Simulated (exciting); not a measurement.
# BAs (F-43m) in exciting: a series of runs

Aim: see how the results for BAs move with the level of theory and the settings. Levels: PBE, BLYP+TS, LDA. Tasks: band structure, electric field gradients.

Program: exciting sodium. These are calculated values, not measurements. Logs are shortened: lines on timing, memory, paths and dates and some standing lists are left out, and cuts for length are marked.

**1. The structure**

The structure is cubic, space group F-43m (No. 216). The conventional cell has a = 4.777 Å, b = 4.777 Å, c = 4.777 Å, α = 90.00°, β = 90.00°, γ = 90.00°. As (site symmetry -43m) has 4 B at 2.07 Å as nearest neighbours. Around B (site symmetry -43m) lie 4 As at 2.07 Å.

**2. Band structure, PBE**

File input.xml:

```xml
<input>
  <title>BAs</title>
  <structure speciespath="./" tshift="false">
    <crystal scale="1">
      <basevect>0.000000000000 4.513610848669 4.513610848669</basevect>
      <basevect>4.513610848669 0.000000000000 4.513610848669</basevect>
      <basevect>4.513610848669 4.513610848669 0.000000000000</basevect>
    </crystal>
    <species speciesfile="As.xml" rmt="2">
      <atom coord="0.750000000000 0.750000000000 0.750000000000"/>
    </species>
    <species speciesfile="B.xml" rmt="1.45">
      <atom coord="0.000000000000 0.000000000000 0.000000000000"/>
    </species>
  </structure>
  <groundstate do="fromscratch" ngridk="10 10 10" rgkmax="7" gmaxvr="14" lmaxapw="10" lmaxmat="10" lmaxvr="8" xctype="GGA_PBE" stype="Fermi Dirac" swidth="0.00183747" nempty="10" ValenceRelativity="iora*" epsengy="1e-05" epspot="1e-05" maxscl="60" outputlevel="low"/>
  <properties>
    <bandstructure>
      <plot1d>
        <path steps="80">
          <point coord="0 0 0" label="G"/>
          <point coord="0.5 0 0.5" label="X"/>
          <point coord="0.5 0.25 0.75" label="W"/>
          <point coord="0.375 0.375 0.75" label="K"/>
          <point coord="0 0 0" label="G"/>
          <point coord="0.5 0.5 0.5" label="L"/>
          <point coord="0.625 0.25 0.625" label="U"/>
          <point coord="0.5 0.25 0.75" label="W"/>
          <point coord="0.5 0.5 0.5" label="L"/>
          <point coord="0.375 0.375 0.75" label="K" breakafter="true"/>
          <point coord="0.625 0.25 0.625" label="U"/>
          <point coord="0.5 0 0.5" label="X"/>
        </path>
      </plot1d>
    </bandstructure>
    <dos nwdos="300" winddos="-0.6 0.5" inttype="tetra" ngrdos="100" nsmdos="2"/>
    <chargedensityplot>
      <plot3d>
        <box grid="17 17 17">
          <origin coord="0 0 0"/>
          <point coord="1 0 0"/>
          <point coord="0 1 0"/>
          <point coord="0 0 1"/>
        </box>
      </plot3d>
    </chargedensityplot>
    <elfplot>
      <plot3d>
        <box grid="17 17 17">
          <origin coord="0 0 0"/>
          <point coord="1 0 0"/>
          <point coord="0 1 0"/>
          <point coord="0 0 1"/>
        </box>
      </plot3d>
    </elfplot>
    <exccplot>
      <plot3d>
        <box grid="17 17 17">
          <origin coord="0 0 0"/>
          <point coord="1 0 0"/>
          <point coord="0 1 0"/>
          <point coord="0 0 1"/>
        </box>
      </plot3d>
    </exccplot>
  </properties>
</input>
```

Potentials or basis: all-electron LAPW+lo, shipped species files, valence relativity iora*.

On the command line:

```sh
OMP_NUM_THREADS=1 exciting_smp
```

INFO.OUT:

```text
================================================================================
EXCITING SODIUM started
All units are atomic (Hartree, Bohr, etc.)
================================================================================

********************************************************************************
* Ground-state run starting from atomic densities                              *
********************************************************************************

++++++++++++++++++++++++++++++++++++++++++++++++++++++++++++++++++++++++++++++++
+ Starting initialization                                                      +
++++++++++++++++++++++++++++++++++++++++++++++++++++++++++++++++++++++++++++++++

 Lattice vectors (cartesian) :
      0.0000000000      4.5136108487      4.5136108487
      4.5136108487      0.0000000000      4.5136108487
      4.5136108487      4.5136108487      0.0000000000

 Reciprocal lattice vectors (cartesian) :
     -0.6960264761      0.6960264761      0.6960264761
      0.6960264761     -0.6960264761      0.6960264761
      0.6960264761      0.6960264761     -0.6960264761

 Unit cell volume                           :     183.9087250467
 Brillouin zone volume                      :       1.3487680553

 Species :    1 (As)
     parameters loaded from                 :    As.xml
     name                                   :    arsenic

     atomic positions (lattice) :
       1 :   0.75000000  0.75000000  0.75000000

 Species :    2 (B)
     parameters loaded from                 :    B.xml
     name                                   :    boron

     atomic positions (lattice) :
       1 :   0.00000000  0.00000000  0.00000000

 Total number of atoms per unit cell        :       2

 Spin treatment                             :    spin-unpolarised

 Number of Bravais lattice symmetries       :      48
 Number of crystal symmetries               :      24

 k-point grid                               :      10   10   10
 Total number of k-points                   :      73
 k-point set is reduced with crystal symmetries

 R^MT_min * |G+k|_max (rgkmax)              :       7.00000000

 G-vector grid sizes                        :      30    30    30
 Total number of G-vectors                  :    8609

 Total nuclear charge                       :     -38.00000000
 Total electronic charge                    :      38.00000000

 Number of empty states                     :      10
 Total number of valence states             :      20

 Exchange-correlation type                  :      20
     Perdew-Burke-Ernzerhof, Phys. Rev. Lett. 77, 3865 (1996)
     Generalised gradient approximation (GGA)

 Smearing scheme                            :    Fermi-Dirac
 Smearing width                             :       0.00183747

++++++++++++++++++++++++++++++++++++++++++++++++++++++++++++++++++++++++++++++++
+ Ending initialization                                                        +
++++++++++++++++++++++++++++++++++++++++++++++++++++++++++++++++++++++++++++++++

********************************************************************************
* Groundstate module started                                                   *
********************************************************************************
 Output level for this task is set to low

++++++++++++++++++++++++++++++++++++++++++++++++++++++++++++++++++++++++++++++++
+ Self-consistent loop started                                                 +
++++++++++++++++++++++++++++++++++++++++++++++++++++++++++++++++++++++++++++++++
 Density and potential initialised from atomic data

++++++++++++++++++++++++++++++++++++++++++++++++++++++++++++++++++++++++++++++++
+ SCF iteration number :    1                                                  +
++++++++++++++++++++++++++++++++++++++++++++++++++++++++++++++++++++++++++++++++
 Total energy                               :     -2284.55731848
 _______________________________________________________________
 Fermi energy                               :         0.29063886
 DOS at Fermi energy (states/Ha/cell)       :         0.00000017
 Electron charge: Core leakage              :         0.00238293

 Estimated fundamental gap                  :         0.06583663
        valence-band maximum at    1      0.0000  0.0000  0.0000
     conduction-band minimum at   35      0.4000  0.4000  0.0000

++++++++++++++++++++++++++++++++++++++++++++++++++++++++++++++++++++++++++++++++
+ SCF iteration number :    2                                                  +
++++++++++++++++++++++++++++++++++++++++++++++++++++++++++++++++++++++++++++++++
 Total energy                               :     -2286.25528904
 _______________________________________________________________
 Fermi energy                               :         0.30126068
 DOS at Fermi energy (states/Ha/cell)       :         0.00000311
 Electron charge: Core leakage              :         0.00237777

 Estimated fundamental gap                  :         0.05509788
        valence-band maximum at    1      0.0000  0.0000  0.0000
     conduction-band minimum at   35      0.4000  0.4000  0.0000

 RMS change in effective potential (target) :   10.2232      ( 0.100000E-04)
 Absolute change in total energy   (target) :   1.69797      ( 0.100000E-04)
 Charge distance                   (target) :  0.105674E-01  ( 0.100000E-04)

++++++++++++++++++++++++++++++++++++++++++++++++++++++++++++++++++++++++++++++++
+ SCF iteration number :    3                                                  +
++++++++++++++++++++++++++++++++++++++++++++++++++++++++++++++++++++++++++++++++
 Total energy                               :     -2286.55458444
 _______________________________________________________________
 Fermi energy                               :         0.30699979
 DOS at Fermi energy (states/Ha/cell)       :         0.00001264
 Electron charge: Core leakage              :         0.00238089

 Estimated fundamental gap                  :         0.04992359
        valence-band maximum at    1      0.0000  0.0000  0.0000
     conduction-band minimum at   35      0.4000  0.4000  0.0000

 RMS change in effective potential (target) :   7.86834      ( 0.100000E-04)
 Absolute change in total energy   (target) :  0.299295      ( 0.100000E-04)
 Charge distance                   (target) :  0.483056E-02  ( 0.100000E-04)
[... 286 lines left out ...]
++++++++++++++++++++++++++++++++++++++++++++++++++++++++++++++++++++++++++++++++
+ SCF iteration number :   21                                                  +
++++++++++++++++++++++++++++++++++++++++++++++++++++++++++++++++++++++++++++++++
 Total energy                               :     -2285.94892437
 _______________________________________________________________
 Fermi energy                               :         0.31344441
 DOS at Fermi energy (states/Ha/cell)       :         0.00006339
 Electron charge: Core leakage              :         0.00238345

 Estimated fundamental gap                  :         0.04377197
        valence-band maximum at    1      0.0000  0.0000  0.0000
     conduction-band minimum at   35      0.4000  0.4000  0.0000

 RMS change in effective potential (target) :  0.815553E-06  ( 0.100000E-04)
 Absolute change in total energy   (target) :  0.374493E-05  ( 0.100000E-04)
 Charge distance                   (target) :  0.878198E-08  ( 0.100000E-04)

++++++++++++++++++++++++++++++++++++++++++++++++++++++++++++++++++++++++++++++++
+ SCF iteration number :   22                                                  +
++++++++++++++++++++++++++++++++++++++++++++++++++++++++++++++++++++++++++++++++
 Total energy                               :     -2285.94892579
 _______________________________________________________________
 Fermi energy                               :         0.31344442
 DOS at Fermi energy (states/Ha/cell)       :         0.00006339
 Electron charge: Core leakage              :         0.00238345

 Estimated fundamental gap                  :         0.04377196
        valence-band maximum at    1      0.0000  0.0000  0.0000
     conduction-band minimum at   35      0.4000  0.4000  0.0000

 RMS change in effective potential (target) :  0.324109E-07  ( 0.100000E-04)
 Absolute change in total energy   (target) :  0.141701E-05  ( 0.100000E-04)
 Charge distance                   (target) :  0.666209E-08  ( 0.100000E-04)

++++++++++++++++++++++++++++++++++++++++++++++++++++++++++++++++++++++++++++++++
| Convergency criteria checked for the last 2 iterations                       +
| Convergence targets achieved. Performing final SCF iteration                 +
++++++++++++++++++++++++++++++++++++++++++++++++++++++++++++++++++++++++++++++++
 Total energy                               :     -2285.94892539
 _______________________________________________________________
 Fermi energy                               :         0.31344442
 DOS at Fermi energy (states/Ha/cell)       :         0.00006339
 Electron charge: Core leakage              :         0.00238345

 Estimated fundamental gap                  :         0.04377196
        valence-band maximum at    1      0.0000  0.0000  0.0000
     conduction-band minimum at   35      0.4000  0.4000  0.0000

++++++++++++++++++++++++++++++++++++++++++++++++++++++++++++++++++++++++++++++++
+ Self-consistent loop stopped                                                 +
++++++++++++++++++++++++++++++++++++++++++++++++++++++++++++++++++++++++++++++++
 STATE.OUT is written

********************************************************************************
* Groundstate module stopped                                                   *
********************************************************************************

================================================================================
| EXCITING SODIUM stopped                                                      =
================================================================================
```

Wall time 5.4 min (1 thread of Arm Neoverse V1, shared host); peak memory 0.13 GiB.

Results:

```
Free energy             : -62203.8391 eV
Band gap on the k mesh  : 1.19 eV, indirect (least direct gap 3.28 eV)
Band gap along the path : 1.20 eV, indirect (least direct gap 3.28 eV)
```

Levels at the corners of the path, in eV from the valence-band top:
```
point  band 6  band 7  band 8  band 9  band 10  band 11  band 12  band 13
    Γ  -15.40    0.00    0.00    0.00     3.28     3.28     3.28     4.68
    X  -11.22   -8.52   -4.07   -4.07     1.45     1.46    11.40    11.40
    W  -11.06   -8.05   -5.48   -5.18     5.27     5.95     6.82     7.05
    K  -11.26   -8.13   -5.94   -3.48     2.06     5.56     9.24     9.78
    Γ  -15.40    0.00    0.00    0.00     3.28     3.28     3.28     4.68
    L  -12.53   -8.78   -1.82   -1.82     2.70     4.80     4.80     8.90
    U  -11.26   -8.13   -5.94   -3.48     2.06     5.56     9.24     9.78
    W  -11.06   -8.05   -5.48   -5.18     5.27     5.95     6.82     7.05
    L  -12.53   -8.78   -1.82   -1.82     2.70     4.80     4.80     8.90
    K  -11.26   -8.13   -5.94   -3.48     2.06     5.56     9.24     9.78
    U  -11.26   -8.13   -5.94   -3.48     2.06     5.56     9.24     9.78
    X  -11.22   -8.52   -4.07   -4.07     1.45     1.46    11.40    11.40
```

States per cell in windows of 1 eV (zero at the valence-band top; states under -8 eV left out):
```
from (eV)  total
     -8.0   0.73
     -7.0   0.31
     -6.0   0.74
     -5.0   0.93
     -4.0   1.10
     -3.0   0.97
     -2.0   0.55
     -1.0   0.16
      0.0   0.00
      1.0   0.19
      2.0   0.64
      3.0   1.31
      4.0   1.07
      5.0   1.12
      6.0   1.12
      7.0   0.83
```

Caveat: the tetrahedron DOS on this energy grid can lose part of the weight of narrow d or f bands.

(Continued in part 2 of 3.)
